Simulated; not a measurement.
NaInO$_{2}$: what changed settings do

The reference input for the program (plane-wave DFT with PAW):

```yaml
crystal:
  lattice:
    - [1.6228770502, 0.9369685018, 5.4261265809]
    - [-1.6228770502, 0.9369685018, 5.4261265809]
    - [0.0, -1.8739370036, 5.4261265809]
  atoms:
    - { symbol: Na, position: [0.5, 0.5, 0.5] }
    - { symbol: In, position: [0.0, 0.0, 0.0] }
    - { symbol: O, position: [0.73844513, 0.73844513, 0.73844513] }
    - { symbol: O, position: [0.26155487, 0.26155487, 0.26155487] }
basis:
  ecutwfc: 420
kpoints:
  mp_grid: { grid: [6, 6, 6] }
hamiltonian:
  xc: pbe
scf:
  occupations: { method: gaussian, width: 0.1 }
output:
  forces: true
  stress: true
  eigenvalues: true
```

Command:

```bash
dft run input.yaml --threads 1 --pin off --max-ram 1331MiB --backend cpu --events-out ev --progress --plain --runs-dir out
```

The run converges in 6 SCF iterations on 32 irreducible k-points: pressure 4.94 GPa, largest force 0.207 eV/Å, gap on the sampled k-points 2.12 eV.

Settings here are deliberately varied, not converged. Each trial's input is given as a difference from the reference's; energies are extrapolated to zero smearing where there is one, and pressure is positive in compression.

**Question.** Trial 1:

```diff
 basis:
+  xc_grid: 1
 kpoints:
-  mp_grid: { grid: [6, 6, 6] }
+  mp_grid: { kspacing: 0.88 }
+  band_path: { path: [VBM, CBM], npoints: 5 }
 hamiltonian:
-  xc: pbe
+  xc: pbesol
 scf:
+  eigensolver: { kind: davidson }
+  max_iter: 62
```

How does this run end?

**Answer.** The run converges in 6 SCF iterations on 6 irreducible k-points: pressure 0.27 GPa, largest force 0.023 eV/Å, gap on the sampled k-points 2.02 eV.

**Question.** Trial 2:

```diff
 kpoints:
-  mp_grid: { grid: [6, 6, 6] }
+  mp_grid: { kspacing: 1.3 }
 scf:
+  lower_state_search: "off"
+  mixing: { ndim: 20 }
+  initial_density: { chi_scale: 0, normalization: atom }
+  max_iter: 93
+relax:
+  adjacent_minimum: "off"
+  f_tol: 0.06
+  max_steps: 10
+  cell: { p_target: -3 }
```

How does this run end?

**Answer.** The relaxation ends after 8 steps and 47 SCF iterations, 12.1 meV per atom in free energy under its start, at 13.51 Å³/atom: energy 178 meV per atom above the reference, pressure -2.98 GPa, gap on the sampled k-points 1.57 eV.

**Question.** Trial 3:

```diff
 scf:
-  occupations: { method: gaussian, width: 0.1 }
+  occupations: { method: fixed }
+magnetization:
+  spin_polarized: true
+  initial_magnetization: 4.0
+  spin_locking: { lock_magnetization: hard }
```

How does this run end?

**Answer.** The run converges in 10 SCF iterations on 32 irreducible k-points: energy 3.17 eV per atom above the reference, pressure 49.71 GPa, largest force 2.380 eV/Å, no gap, cell moment 4.00 μB. It warns that bands overlap at the filling; that the bands looked metallic on the way; that the SCF threshold is loose for the stress.

Wall time of the runs with 4 atoms in the input: PBE single point (2 runs), 4.3 to 12 s each; PBEsol single point, 12 s; PBE cell relaxation, 16 s. They ran on one thread (processor not recorded). Each time covers all that its run computed. The program was a development build.
